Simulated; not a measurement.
Crystal: BeSe.

```xyz
2
Lattice="0.0000 2.5350 2.5350 2.5350 0.0000 2.5350 2.5350 2.5350 0.0000" Properties=species:S:1:pos:R:3 pbc="T T T"
Se    3.8025    3.8025    3.8025
Be    0.0000    0.0000    0.0000
```

- Program: an electronic-structure code
- Task: relaxation of cell and atoms
- Functional: BLYP
- Potentials or basis: built-in PAW
- Cutoff: 420 eV (not typed: the program's choice for these potentials)
- k mesh: 9 × 9 × 9
- Occupations: fermi-dirac, width 0.05 eV
- Spin: no spin polarisation

At the start: volume 16.29 Å³/atom.

Problem. Where does the relaxation end?

Solution. It ends after 5 steps and the volume is 18.00 Å³/atom (+10.5 %); space group F-43m (No. 216, to 0.05 Å).

The path:
```tsv
step	energy change (eV)	largest force (eV/Å)	volume (Å³)
1	0.0000	0.0000	32.58
2	-0.0778	0.0000	35.11
3	-0.0826	0.0000	35.89
4	-0.0827	0.0000	36.00
5	-0.0832	0.0000	36.00
```

Final structure:
```
Se Be
1.0
     0.00000    2.62081    2.62081
     2.62081    0.00000    2.62081
     2.62081    2.62081    0.00000
Se Be
1 1
Direct
  0.75000 0.75000 0.75000
  0.00000 0.00000 0.00000
```

Caveat: the plane-wave basis is chosen anew once the cell has moved, so the energies of steps on either side of that aren't comparable; the volume moved by +11 % from the deposited cell, more than functionals usually miss; the PAW data sets come from PBE, with cores solved anew for the run's functional, which leaves a small shift of forces and pressure.

The BLYP cell relaxation behind this (2 atoms in its input) needed 12 s of wall time on 2 threads of Intel Xeon at 2.5 GHz (Skylake/Cascade Lake), with a peak memory of 0.34 GiB. Launch command: `dft run input.yaml --threads 2 --pin off --max-ram 5632MiB --backend cpu --events-out ev --progress --plain --runs-dir out`. The host was shared, and the program was a development build.
